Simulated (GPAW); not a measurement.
The system is SnO2 (Cassiterite).

```xyz
6
Lattice="4.7380 0.0000 0.0000 0.0000 4.7380 0.0000 0.0000 0.0000 3.1865" Properties=species:S:1:pos:R:3 pbc="T T T"
Sn    2.3690    2.3690    1.5933
Sn    0.0000    0.0000    0.0000
O     3.8240    0.9140    1.5933
O     3.2830    3.2830    0.0000
O     0.9140    3.8240    1.5933
O     1.4550    1.4550    0.0000
```

| Quantity | Value |
| --- | --- |
| Program | GPAW 26.7.0 |
| Task | relaxation of cell and atoms |
| Functional | PBEint |
| Potentials or basis | PAW data sets generated in the run's folder for this functional |
| Cutoff | 800 eV |
| Basis | pw |
| k mesh | 4 × 4 × 5 |
| Occupations | fermi-dirac, width 0.05 eV |
| Spin | no spin polarisation |

At the start: pressure 5.7 GPa; volume 11.92 Å³/atom.

Task: How do energy, volume and symmetry change on relaxing?

Result: Over 6 steps the energy falls by 6.1 meV/atom and the volume is 12.24 Å³/atom (+2.7 %); space group P4_2/mnm (No. 136, to 0.05 Å).

The path:
```csv
step,energy change (eV),largest force (eV/Å),pressure (GPa),volume (Å³)
1,0.0000,0.2111,5.69,71.53
2,-0.0095,0.1267,4.90,71.75
3,-0.0302,0.1494,1.62,72.75
4,-0.0327,0.1463,0.97,72.99
5,-0.0363,0.0648,-0.06,73.41
6,-0.0368,0.0148,-0.09,73.45
```

Final structure:
```xyz
6
Lattice="4.7779 0.0000 0.0000 0.0000 4.7779 0.0000 0.0000 0.0000 3.2177" Properties=species:S:1:pos:R:3 pbc="T T T"
Sn    2.3890    2.3890    1.6088
Sn    0.0000    0.0000    0.0000
O     3.8524    0.9255    1.6088
O     3.3144    3.3144    0.0000
O     0.9255    3.8524    1.6088
O     1.4635    1.4635    0.0000
```

Caveat: the k mesh is coarse; the real-space grid changes only in steps as the cell moves.

The PBEint cell relaxation behind this (6 atoms in its input) took 3 min (wall time) on one thread of Intel Xeon 6975P-C (Granite Rapids). The host was shared with other jobs.
